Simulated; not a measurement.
**GeSe2**

Computed with an electronic-structure code (plane waves, PAW, 420 eV cutoff): PBE, scalar-relativistic, no spin polarisation, Γ-centred 8×8×8 mesh, 0.05 eV Gaussian smearing; PAW files: the program's generated set soft_2.

```cif
data_structure
_symmetry_space_group_name_H-M 'P 1'
_symmetry_Int_Tables_number 1
_cell_length_a 6.4576
_cell_length_b 6.4576
_cell_length_c 6.4576
_cell_angle_alpha 123.933
_cell_angle_beta 123.933
_cell_angle_gamma 83.313
_cell_volume 177.76
loop_
_atom_site_label
_atom_site_type_symbol
_atom_site_fract_x
_atom_site_fract_y
_atom_site_fract_z
_atom_site_occupancy
Ge1 Ge 0.50000 0.50000 0.00000 1
Ge2 Ge 0.25000 0.75000 0.50000 1
Se1 Se 0.37505 0.85858 0.98359 1
Se2 Se 0.14142 0.12501 0.51647 1
Se3 Se 0.87499 0.39146 0.01641 1
Se4 Se 0.60854 0.62495 0.48353 1
```

The chain of runs began from a cell as deposited in COD, expanded in volume.

Path: Γ–X–P–N–Γ–M–S | S0–Γ | X–R | G–M, with Γ = (0.000, 0.000, 0.000), X = (0.000, 0.000, 0.500), P = (0.250, 0.250, 0.250), N = (0.000, 0.500, 0.000), M = (0.500, 0.500, -0.500), S = (0.349, 0.651, -0.349), S0 = (-0.349, 0.349, 0.349), R = (-0.198, 0.198, 0.500), G = (0.500, 0.500, -0.198) in reciprocal vectors of the calculation's cell.

Problem. Is it a metal or an insulator, and if it has a gap, where are the band edges on this path?

Solution. An insulator with a gap of 1.62 eV on the path, the valence band topping at Γ and the conduction band bottoming between Γ and M; the smallest direct gap is 1.68 eV.

Bands as a text map, energy in eV from the Fermi level (dashes), each leg drawn with the same width:
```
  4.86 |   *  *  ***    *      *                    *           **           
  4.57 |    **      ** *      *                      * *                     
  4.29 | **           *************                   *****                  
  4.00 |*  ***      ****  *****    ***              ****   *                 
  3.71 |**** *******    **     *    * ****************  ********      *******
  3.43 | ******                 **** **  *          * *  **     ******       
  3.14 |      ***       ********       *          **   **   *********        
  2.86 |    *** **********    **        *       **                   **      
  2.57 |   *                    *      * *    **     ***               **    
  2.29 |  *                      **   *   ***********   *                ****
  2.00 |**                         ***                   ***                 
  1.71 |*****                  ********               ******                 
  1.43 |   ***            *******      **           *****                    
  1.14 |  *  **************      **   ****      ******   *  ************     
  0.86 |**                         ***   ***********      **            *****
  0.57 |                                                                     
  0.29 |                                                                     
  0.00 |---------------------------------------------------------------------
 -0.29 |                                                                     
 -0.57 |                                                                     
 -0.86 |**                       *****           *****   ***                 
 -1.14 |**** ********   ***************  ********     ***********************
 -1.43 | ** *      ************** *    **       **********                   
 -1.71 |   * ******      *********               *** ****   **********       
 -2.00 |   **                 **        *      **    * *              **     
 -2.29 |*** *                   ******   *   ** *****   ****            **   
 -2.57 |**** **                *****************      ******              ***
 -2.86 |    *********   *********         *************     *****************
        Γ      X      P      N      Γ      M      SS       ΓX      RG       M
```

Within 0.6 eV of the edges the projected states are 97 % Se 4p at the top of the valence band and 64 % Se 4p at the bottom of the conduction band. Both edges lie on the same element, as in covalent crystals with bonding and antibonding bands.

Kohn–Sham gaps of semilocal functionals lie under measured ones, often by a third or more.

The PBE single point behind this (6 atoms in its input) took 2.3 min of wall time on 4 threads of Arm Neoverse V2, with a peak memory of 1.8 GiB. Launch command: `dft run input.yaml --threads 4 --pin off --max-ram 7168MiB --backend cpu --events-out ev --progress --plain --runs-dir out`. The host was shared, and the program was a development build.
